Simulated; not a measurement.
# CoO (R3m): settings compared

Aim: see how the results for CoO move with the level of theory and the settings. Levels: HSE03, PBE+D4+U, PBEsol+U. Tasks: density of states, projected density of states, electron localisation function.

All numbers are computed with an electronic-structure code; they aren't measurements. Logs are shortened: lines on timing, memory, paths and dates and some standing lists are left out, and cuts for length are marked.

## (1) The undisturbed crystal

The structure is trigonal, space group R3m (No. 160). Conventional cell: a = 3.204 Å, b = 3.204 Å, c = 7.699 Å, α = 90.00°, β = 90.00°, γ = 120.00°. Co (site symmetry 3m) has 4 O at 1.91 to 1.96 Å as nearest neighbours. O (site symmetry 3m) is surrounded by 4 Co at 1.91 to 1.96 Å.

Measurements of this composition are mostly on another form, of space group No. 225.

## (2) Density of states, HSE03, collinear spin, ferromagnetic start (atoms moved at random, drawn with an rms of 0.05 Å)

Contents of input.yaml:

```yaml
crystal:
  lattice:
    - [1.6022198417, 0.9250420569, 2.5664708903]
    - [-1.6022198417, 0.9250420569, 2.5664708903]
    - [0.0, -1.8500841138, 2.5664708903]
  atoms:
    - { symbol: Co, position: [0.990783, 1.012539, 0.999644], spin: 2.0 }
    - { symbol: O, position: [0.739721, 0.749371, 0.768769] }
hamiltonian:
  xc: { exchange: pbe, correlation: pbe, exx: { coeff: 0.25, omega: 0.3 } }
  pseudopotentials: { kind: paw }
magnetization:
  spin_polarized: true
kpoints:
  mp_grid: { grid: [6, 6, 6] }
scf:
  occupations: { method: cold, width: 0.01 }
  n_extra_bands: 6
output:
  forces: true
  stress: true
  eigenvalues: true
  dos: { projected: false, de: 0.05 }
  write_density: true
  write_potential: true
  elf: true
  volumetric_format: npy
```

Potentials or basis: built-in PAW.

Command:

```sh
$ dft run input.yaml --threads 1 --pin off --max-ram 2560MiB --backend cpu --events-out ev --progress --plain --runs-dir out
```

What it wrote:

```text
[... 2 lines left out ...]
Warning: RAYON_NUM_THREADS=1 ignored (pool sized by the plan → 1); use --threads N
scf.n_extra_bands = 6 over 12 filled bands (N_el = 23.0): the run solves 18 bands
Engine: dft, x86_64-unknown-linux-gnu
Pseudopotentials: kind: paw
Pseudopotential: Co, paw, valence charge 17, recommended cutoff 420 eV (normal), Co.paw
Pseudopotential: O, paw, valence charge 6, recommended cutoff 420 eV (normal), O.paw
Functional definition: unnamed
  parameter a_1 = 0.25
  parameter omega_1 = 0.3/angstrom
  exchange = pbe_x + (-a_1)*pbe_x_sr(omega_1) + a_1*exact_x_sr(omega_1)
  correlation = pbe_c
Crystal: 2 atoms, lattice volume = 22.823 Å³
Basis set: ecut = 420 eV, 447 PW (Γ), exchange–correlation on 48×48×48 points (8 copies of the dense FFT grid, shifted against one another)
Bands: 18, of which v1, the nominal top of the filled ones, is band 12 counted from 1 (11 counted from 0)
Symmetry: 1 space group operations
Space group: P1 (ITA 1), of the structure as read, at distance tolerance 2.8e-5 Å
Magnetic group: BNS 1.1 (UNI 1), of the structure as read, at distance tolerance 2.8e-5 Å
k-points: 112 of 216 (time reversal used)
Non-local potential: Co, projectors of the file, l = 0: 3, l = 1: 2, l = 2: 3, l = 3: 1
Non-local potential: O, projectors of the file, l = 0: 2, l = 1: 2, l = 2: 1
PAW form: soft (Blöchl's): semilocal exchange-correlation on the pseudo side does not see the compensation charge
PAW frozen core: Co, regenerated for the run's functional, and the local potential with it (the file was generated under x = pbe(κ = 0.804, μ = 0.2195149727645171), c = pbe(β = 0.06672455060314922))
PAW frozen core: O, regenerated for the run's functional, and the local potential with it (the file was generated under x = pbe(κ = 0.804, μ = 0.2195149727645171), c = pbe(β = 0.06672455060314922))
PAW one-centre angular grid: Co, 590 points (default); XC on 64 Gauss nodes
PAW one-centre angular grid: O, 110 points (default); XC on 96 Gauss nodes
Initial density: superposition of atomic densities (chi_scale 0.1, normalization cell, long waves kept (reshape's long-wave potential 0.00 eV rms))
Starting moments: Σ|m| = 2 μB on 1 of 2 sites
Initial wavefunctions: pseudopotential atomic-orbital guess
Functional: x = pbe(κ = 0.804, μ = 0.2195149727645171), c = pbe(β = 0.06672455060314922), warm-up for x = pbe(κ = 0.804, μ = 0.2195149727645171) + 0.25 (exact − pbe) at short range (hse, ω = 0.3 Å⁻¹), c = pbe(β = 0.06672455060314922)
SCF iter   1: F=—  HF=-5695.246800 eV  |F-HF|=—  |Δ(HF+E_count)|=         —  Δρ=2.89e-1 (↑1.13e-1 ↓2.89e-1)  dr2=2.83e1  dr2_m=1.97e0  M=1.015 μB ∫|m|=1.015 μB  β_m=0.30  ethr=1.00e-1  ⟨swp⟩=5.7  Hψ=12730  notcnv=0
preconditioner: auto → none  [insulator: Δε(μ)=0.011 eV  Ē_g=15.320 eV  σ=0.010 eV  W_gap=0.75  n_scr=8 (ndim 8)  ℏωp=30.1 eV  f_vac=0.000  D(μ)=1.48/eV (n_scr^D=14)]
SCF iter   2: F=—  HF=-5696.867735 eV  |F-HF|=—  |Δ(HF+E_count)|=    1.62e0  S|Δr|=    0.00e0  Δρ=3.02e-1 (↑1.46e-1 ↓3.02e-1)  dr2=2.91e1  dr2_m=1.86e0  M=2.588 μB ∫|m|=2.626 μB  β_m=1.00  ethr=1.00e-1  ⟨swp⟩=3.0  Hψ=10225  notcnv=0
iter 3 solved again at ethr=5.80e-3 eV; its pass at ethr=1.00e-1 eV (dr2=1.33e0 eV) is discarded
[... 1 line left out ...]
[... 78 lines left out ...]
[... 1 line left out ...]
Frozen-core exchange: fock
[... 7 lines left out ...]
SCF iter   7: F=—  HF=-5691.686495 eV  |F-HF|=—  |Δ(HF+E_count)|=   5.72e-9  S|Δr|=    0.00e0  Δρ=2.80e-6 (↑2.80e-6 ↓2.75e-6)  dr2=3.38e-9  dr2_m=2.33e-10  M=3.000 μB ∫|m|=3.010 μB  β_m=0.89  ethr=3.51e-12  ⟨swp⟩=4.0  Hψ=10680  notcnv=0  defer=3
SCF iter   8: F=—  HF=-5691.686495 eV  |F-HF|=—  |Δ(HF+E_count)|=   2.45e-9  S|Δr|=    0.00e0  Δρ=1.44e-6 (↑6.04e-7 ↓1.44e-6)  dr2=4.75e-10  dr2_m=9.53e-11  M=3.000 μB ∫|m|=3.010 μB  β_m=0.95  ethr=3.51e-12  ⟨swp⟩=4.0  Hψ=9982  notcnv=0  defer=4
SCF iter   9: F=-5691.686495 eV  HF=-5691.686495 eV  |F-HF|=2.73e-12  |Δ(HF+E_count)|=   1.14e-9  S|Δr|=    0.00e0  Δρ=4.00e-7 (↑1.84e-7 ↓4.00e-7)  dr2=1.78e-11  dr2_m=1.38e-11  M=3.000 μB ∫|m|=3.010 μB  ethr=1.21e-12  ⟨swp⟩=4.0  Hψ=9793  notcnv=0  defer=4
SCF 5 converged in 9 iterations: F = -5691.686495 eV  dr2 = 1.78e-11
  Residual-converged pass: ⟨swp⟩=2.6  Hψ=6738  notcnv=0  max |occ|·‖R‖ = 2.7e-7 eV (tolerance 2.7e-7 eV)  dr2=1.79e-11  dr2_m=1.38e-11  dr2_onsite=1.06e-11  max |Δocc| = 0.0e0
hybrid outer 4: dexx = +1.593e-6 eV, tail = 1.67e-8 eV, Δε = 8.16e-4 eV (about 2.10e-4 eV left of the loop's levels), ΔF = 3.24e-4 eV/Å (tail 2.31e-4)
this state was not tested for a lower state beside it, because the functional holds exact exchange (a hybrid, or Hartree-Fock), whose exchange loop this test does not read (fock_operator); the stability check (scf.self_checks: high) cannot read this state: a pseudopotential is PAW: the check reads norm-conserving sets alone
hybrid SCF converged: 4 outer / 38 inner (+22 warm-up), last move |dexx| = 1.59e-6 eV, tail = 1.67e-8 eV
Magnetization: 3.0000 μB (13.0000 up, 10.0000 down)
Absolute magnetization: 3.0073 μB (∫|ρ↑−ρ↓|, with the PAW one-centre terms)
Spin contamination: 0.0056 ħ² per cell (⟨S²⟩ above its minimum at these occupations)
Per-site moments (μB) at R_I (Å): [(2.4709665259992106, 0.7891144537153552), (0.2147249717701866, 0.7891144537153552)]
Free energy (F): -5691.686495 eV
Frozen-core exchange: fock
Harris-Foulkes:  -5691.686495 eV  (|F-HF|=2.73e-12)
Internal energy: -5691.686495 eV  (E = F + TS)
E sigma→0 (E₀):  -5691.686495 eV
Fermi energy:    10.838215 eV
Step filling:    the computed levels leave a gap of 1.4279 eV = 142.8 smearing widths at the electron count; against every level under it full and every level over it empty, smearing changes F+E_penalty+E_count by +0.00e0 meV and its σ→0 estimate by +0.00e0 meV
--- Per-component energies (eV) ---
  E_band       = -427.771226
  E_kinetic    = 620.783337
  E_local      = -3883.504615  (includes V_loc(G=0)·N_el)
  E_nonlocal   = 517.286182
  E_hartree    = 1606.396576
  E_xc         = -184.864907
  E_vxc        = -234.989528  (∫ρ·V_xc dr)
  E_exx        = -101.909464  (= α·E_x^exact, valence–valence)
  E_paw        = -1622.207310  (= ΣΔE_a)
  E_vpaw       = -456.323393  (= ΣTr[D̂ρ^β])
  E_aug_tail   = 0.002598  (compensation charges beyond the density's cutoff)
  E_ewald      = -2643.432537
  E_core_change = -0.236354  (= ΣΔE_core)
  E_smearing   = -0.000000  (= −TS)
  E_closure    = -0.000000  (closes the sum)
  Σ components = -5691.686495   (vs F -5691.686495, Δ=0.00e0)
--- Forces (eV/Å), atoms counted from 1 ---
  atom   1  Co     0.20708752    -0.42066867     0.35898762
  atom   2  O     -0.20708674     0.42067520    -0.35899039
  max |Σ_I F_I| component: 6.53e-6 eV/Å
--- Stress (GPa, compression-positive) ---
        9.766133      -1.141382      -0.975980
       -1.141384       4.678935       1.859610
       -0.975984       1.859618      14.027540
  P = ⅓ Tr σ = 9.4909 GPa (94.909 kbar)
--- Band table (eV; the first three rows and the last of 224) ---
  k-point 0 ↑: bands = ["-91.9215", "-53.8437", "-53.7882", "-53.6434", "-11.0705", "3.0033", "3.0873", "3.2871", "6.7971", "6.8003", "9.8838", "10.0513", "10.1172", "11.5451", "25.7629", "25.7753", "26.3535", "31.6257"]
  k-point 1 ↑: bands = ["-91.9212", "-53.8446", "-53.7892", "-53.6486", "-10.9082", "3.0635", "3.1251", "3.1893", "6.7537", "6.7604", "8.8403", "9.8835", "9.9411", "12.9332", "23.5410", "25.9475", "26.3767", "30.1330"]
  k-point 2 ↑: bands = ["-91.9203", "-53.8463", "-53.7912", "-53.6587", "-10.5750", "2.9353", "3.3214", "3.3650", "6.7411", "6.7673", "7.1789", "9.4799", "9.5471", "15.3824", "20.5079", "25.5450", "25.8210", "29.5032"]
  k-point 111 ↓: bands = ["-87.8255", "-49.3863", "-49.3633", "-49.3573", "-9.7496", "3.7773", "5.6741", "5.6844", "9.1193", "9.3759", "13.4654", "15.0424", "15.1132", "17.8855", "20.5457", "25.7901", "26.1455", "29.7691"]
```

Run time: 2 min. Hardware: 1 thread of Intel Xeon 6975P-C (Granite Rapids), shared host; peak memory 1.4 GiB.

Results:

```yaml
Free_energy: -5691.6865 eV
Pressure: 9.5 GPa
Largest_force: 0.591 eV/Å
Band_gap_on_the_k_mesh: 1.43 eV, direct
Net_moment: 3.00 μB per cell
Absolute_moment: 3.01 μB per cell
Site_moments: Co +2.47; O +0.21 μB
```

Forces in eV/Å, atoms in the order of the input:
```
Co   0.207 -0.421  0.359
O   -0.207  0.421 -0.359
```

Levels at points of the mesh, in eV from the valence-band top:
Spin up:
```csv
k point,band 11,band 12,band 13,band 14,band 15,band 16
"(0.00, 0.00, 0.00)",-0.23,-0.07,0.00,1.43,15.65,15.66
"(0.00, 0.00, -0.50)",-3.29,-0.89,-0.80,7.22,8.46,15.03
"(0.00, -0.50, 0.00)",-3.39,-1.13,-1.02,7.22,8.62,15.03
"(0.00, -0.50, -0.50)",-2.84,-2.64,-2.22,6.17,11.97,12.54
"(-0.50, 0.00, 0.00)",-3.34,-1.07,-0.91,7.22,8.56,14.98
"(-0.50, 0.00, -0.50)",-2.94,-2.56,-2.23,6.18,11.97,12.56
"(-0.50, -0.50, 0.00)",-2.77,-2.72,-2.22,6.18,11.97,12.55
"(-0.50, -0.50, -0.50)",-3.39,-1.18,-1.01,7.17,8.82,14.75
```
Spin down:
```csv
k point,band 6,band 7,band 8,band 9,band 10,band 11,band 12,band 13,band 14,band 15
"(0.00, 0.00, 0.00)",-4.50,-4.40,-4.19,-1.46,-1.46,2.18,5.95,6.12,6.17,16.16
"(0.00, 0.00, -0.50)",-6.35,-4.55,-4.53,-1.01,-0.93,3.74,5.21,5.29,7.83,9.87
"(0.00, -0.50, 0.00)",-6.41,-4.37,-4.34,-1.00,-0.81,3.34,4.93,4.97,7.82,10.18
"(0.00, -0.50, -0.50)",-6.70,-4.14,-4.12,-1.09,-0.53,1.87,4.41,4.46,8.72,12.53
"(-0.50, 0.00, 0.00)",-6.39,-4.44,-4.41,-1.05,-0.81,3.51,5.02,5.10,7.83,10.05
"(-0.50, 0.00, -0.50)",-6.70,-4.21,-4.05,-1.09,-0.56,1.90,4.40,4.49,8.72,12.53
"(-0.50, -0.50, 0.00)",-6.70,-4.22,-4.02,-1.09,-0.53,1.87,4.43,4.43,8.73,12.54
"(-0.50, -0.50, -0.50)",-6.34,-4.44,-4.43,-1.00,-0.74,3.35,4.93,5.00,7.77,10.43
```

States per cell in windows of 1 eV (zero at the valence-band top; states under -8 eV left out):
| from (eV) | up | down |
| --- | --- | --- |
| -8.0 | 0.72 | 0.00 |
| -7.0 | 1.88 | 0.54 |
| -6.0 | 0.40 | 0.56 |
| -5.0 | 0.45 | 1.90 |
| -4.0 | 2.15 | 0.00 |
| -3.0 | 0.67 | 0.00 |
| -2.0 | 1.28 | 0.93 |
| -1.0 | 0.46 | 1.07 |
| 0.0 | 0.00 | 0.00 |
| 1.0 | 0.00 | 0.01 |
| 2.0 | 0.02 | 0.45 |
| 3.0 | 0.05 | 0.46 |
| 4.0 | 0.08 | 1.43 |
| 5.0 | 0.14 | 0.69 |
| 6.0 | 0.26 | 0.19 |
| 7.0 | 0.41 | 0.18 |

Caveat: the magnetic or orbital state may not be the lowest; the pressure holds a Pulay correction of +0.7 GPa for the finite cutoff; a cell with one magnetic atom can't hold antiferromagnetic order, which such compounds often take; the PAW data sets come from PBE, with cores solved anew for the run's functional, which leaves a small shift of forces and pressure; the thresholds are loose for stress. A k mesh can miss the band edges.

(Continued in part 2 of 2.)
